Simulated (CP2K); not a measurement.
Set up this calculation in CP2K 2026.2, as the native input.

```yaml
Task: single point
Functional: PBE
Potentials_or_basis: POTENTIAL_UZH Mg GTH-PBE-q10, O GTH-PBE-q6; DZVP-MOLOPT-PBE-GTH basis
Density_cutoff: 19048 eV
k_mesh: 4 × 4 × 4
Occupations: fermi-dirac, width 0.05 eV
Spin: no spin polarisation
SCF_solver: diagonalisation with k points
Quickstep_method: GPW
EPS_DEFAULT: 1.0E-9
EPS_SCF: 1.0E-6
MAX_SCF: 100
SCF_GUESS: ATOMIC
k_points_reduced_by_the_point_group: yes
Mesh_centred_on_Gamma: yes
CHOLESKY: OFF
EPS_EIGVAL: 1.0E-7
MIXING_METHOD: BROYDEN_MIXING
MIXING_ALPHA: 0.4
NBUFFER: 8
NGRIDS: 4
Basis_sets: Mg DZVP-MOLOPT-PBE-GTH-q10, O DZVP-MOLOPT-PBE-GTH-q6
Potentials: Mg GTH-PBE-q10 of POTENTIAL_UZH, O GTH-PBE-q6 of POTENTIAL_UZH
ADDED_MOS: "[30]"
REL_CUTOFF_Ry: 60 Ry
MIXING_BETA_1/bohr: 1.5 1/bohr
CUTOFF_of_the_grids: 1400 Ry
```

MgO2:

```xyz
12
Lattice="4.8286 0.0000 0.0000 0.0000 4.8286 0.0000 0.0000 0.0000 4.8286" Properties=species:S:1:pos:R:3 pbc="T T T"
Mg    0.0000    0.0000    0.0000
Mg    2.4143    0.0000    2.4143
Mg    2.4143    2.4143    0.0000
Mg    0.0000    2.4143    2.4143
O     2.8461    4.3968    0.4318
O     4.3968    0.4318    2.8461
O     0.4318    2.8461    4.3968
O     1.9825    1.9825    1.9825
O     2.8461    2.8461    2.8461
O     4.3968    1.9825    0.4318
O     0.4318    4.3968    1.9825
O     1.9825    0.4318    4.3968
```

The cell is a database's computed one.

The input as run:

mgo2_scf.inp

```
&GLOBAL
  PROJECT mgo2_scf
  RUN_TYPE ENERGY_FORCE
  PRINT_LEVEL LOW
&END GLOBAL
&FORCE_EVAL
  METHOD QS
  STRESS_TENSOR ANALYTICAL
  &DFT
    BASIS_SET_FILE_NAME BASIS_MOLOPT_UZH
    POTENTIAL_FILE_NAME POTENTIAL_UZH
    &MGRID
      CUTOFF 1400
      REL_CUTOFF 60
      NGRIDS 4
    &END MGRID
    &QS
      METHOD GPW
      EPS_DEFAULT 1.0E-9
    &END QS
    &KPOINTS
      SCHEME MONKHORST-PACK 4 4 4
      GAMMA_CENTERED T
      SYMMETRY T
      SYMMETRY_BACKEND SPGLIB
    &END KPOINTS
    &SCF
      SCF_GUESS ATOMIC
      EPS_SCF 1.0E-6
      MAX_SCF 100
      ADDED_MOS 30
      CHOLESKY OFF
      EPS_EIGVAL 1.0E-7
      &DIAGONALIZATION ON
        ALGORITHM STANDARD
      &END DIAGONALIZATION
      &MIXING ON
        METHOD BROYDEN_MIXING
        ALPHA 0.4
        BETA 1.5
        NBUFFER 8
      &END MIXING
      &SMEAR ON
        METHOD FERMI_DIRAC
        ELECTRONIC_TEMPERATURE [K] 580.226
      &END SMEAR
    &END SCF
    &XC
      &XC_FUNCTIONAL
        &GGA_X_PBE
        &END GGA_X_PBE
        &GGA_C_PBE
        &END GGA_C_PBE
      &END XC_FUNCTIONAL
    &END XC
    &PRINT
      &KPOINTS ON
      &END KPOINTS
      &MULLIKEN ON
      &END MULLIKEN
      &MO ON
        ENERGIES T
        OCCUPATION_NUMBERS T
        &EACH
          QS_SCF 0
        &END EACH
        ADD_LAST NUMERIC
      &END MO
    &END PRINT
  &END DFT
  &SUBSYS
    &CELL
      ABC 4.8286124700 4.8286124700 4.8286124700
      ALPHA_BETA_GAMMA 90.0000000000 90.0000000000 90.0000000000
      PERIODIC XYZ
    &END CELL
    &COORD
      SCALED
      Mg  0.0000000000 0.0000000000 0.0000000000
      Mg  0.5000000000 0.0000000000 0.5000000000
      Mg  0.5000000000 0.5000000000 0.0000000000
      Mg  0.0000000000 0.5000000000 0.5000000000
      O   0.5894244400 0.9105755600 0.0894244400
      O   0.9105755600 0.0894244400 0.5894244400
      O   0.0894244400 0.5894244400 0.9105755600
      O   0.4105755600 0.4105755600 0.4105755600
      O   0.5894244400 0.5894244400 0.5894244400
      O   0.9105755600 0.4105755600 0.0894244400
      O   0.0894244400 0.9105755600 0.4105755600
      O   0.4105755600 0.0894244400 0.9105755600
    &END COORD
    &KIND Mg
      BASIS_SET DZVP-MOLOPT-PBE-GTH-q10
      POTENTIAL GTH-PBE-q10
    &END KIND
    &KIND O
      BASIS_SET DZVP-MOLOPT-PBE-GTH-q6
      POTENTIAL GTH-PBE-q6
    &END KIND
    &PRINT
      &ATOMIC_COORDINATES ON
      &END ATOMIC_COORDINATES
      &CELL ON
      &END CELL
    &END PRINT
  &END SUBSYS
  &PRINT
    &FORCES ON
    &END FORCES
    &STRESS_TENSOR ON
    &END STRESS_TENSOR
  &END PRINT
&END FORCE_EVAL
```

Potentials or basis: POTENTIAL_UZH Mg GTH-PBE-q10, O GTH-PBE-q6; DZVP-MOLOPT-PBE-GTH basis.

Command:

```sh
$ OMP_NUM_THREADS=1 cp2k.psmp -i mgo2_scf.inp -o mgo2_scf.out
```

It gave:

```
Pressure               : 9.4 GPa
Largest force          : 0.214 eV/Å
Band gap on the k mesh : 3.90 eV, indirect (least direct gap 4.10 eV)
Mulliken charges       : Mg +1.42; O -0.71 e
```

Caveat: Mulliken charges move with the basis; the basis of atomic orbitals isn't converged, which shifts pressures, moduli and gaps.

It took 53 s on 1 thread of Arm Neoverse V2 (shared host), peak memory 1.4 GiB.
